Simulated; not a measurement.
**Sr: the effect of functional**

The system is Sr.

```xyz
1
Lattice="0.0000 3.0625 3.0625 3.0625 0.0000 3.0625 3.0625 3.0625 0.0000" Properties=species:S:1:pos:R:3 pbc="T T T"
Sr    0.0000    0.0000    0.0000
```

The cell isn't the ideal one: volume scaled by 1.02.

Alike in all runs:

- Program: an electronic-structure code
- Task: single point
- Potentials or basis: all-electron LAPW, scalar-relativistic
- Basis error allowed: 0.001 eV/atom
- k mesh: 8 × 8 × 8
- Occupations: fermi-dirac, width 0.05 eV
- Spin: no spin polarisation

```tsv
functional	cutoff	pressure (GPa)
LDA	69 eV (chosen from the basis error)	-1.8
PBEsol	68 eV (chosen from the basis error)	?
r2SCAN	68 eV (chosen from the basis error)	-0.2
```

Task: What does the run with functional PBEsol give?

Result: Pressure -1.1 GPa.

Wall times: LDA single point, 1.3 s; PBEsol single point, 1.3 s; r2SCAN single point, 2.3 s. They ran on one thread of Arm Neoverse V1. The times give a sense of scale, and aren't a controlled comparison. The hosts were shared, and the program was a development build.
